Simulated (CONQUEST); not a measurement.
PbSe (Clausthalite) under changes of volume

One of the cells (28.671 Å³/atom); the others are scaled copies at fixed shape and fractional positions:

```
Pb Se
1.0
     4.32841    0.00000    0.00000
     0.00000    4.32841    0.00000
     0.00000    0.00000    6.12130
Pb Se
2 2
Direct
  0.00000 0.00000 0.00000
  0.50000 0.50000 0.50000
  0.00000 0.00000 0.50000
  0.50000 0.50000 0.00000
```

- Program: CONQUEST 1.3
- Functional: PBEsol
- Potentials or basis: PseudoDojo NC PBEsol, DZP, grid of 48 × 48 × 60 points
- k mesh: 6 × 6 × 5
- Occupations: fermi-dirac, width 0.05 eV
- Spin: no spin polarisation

```csv
volume (Å³/atom),energy over the lowest point (meV/atom),pressure (GPa)
26.951,19.93,3.8
27.524,8.55,2.5
28.097,1.97,1.1
28.671,0.00,0.0
29.244,1.96,-1.0
29.818,?,?
30.391,15.64,-2.7
```

What does the run at 29.818 Å³/atom give?

Energy over the lowest point 7.37 meV/atom; pressure -1.9 GPa.

Worked out: A Birch-Murnaghan fit of order 3 (a polynomial in V^(-2/3)) to the other rows has its minimum at 28.67 Å³/atom with B0 = V·E''(V) = 55 GPa and B' = 5.3. It gives 7.27 meV/atom at 29.818 Å³/atom, against the run's 7.37, and -dE/dV = -1.9 GPa, against -1.9.

Energies are extrapolated to zero smearing.

Caveats: the basis of atomic orbitals isn't converged, which shifts pressures, moduli and gaps; the run breaks the cell's symmetry a little (some runs).

Cost: 7 timed runs behind this (PBEsol equation of state) needed 83 s to 1.8 min of wall time each (median 90 s), on one thread of Intel Xeon Platinum 8375C (Ice Lake). Launch command: `OMP_NUM_THREADS=1 Conquest`. The hosts were shared, so the times are rough.
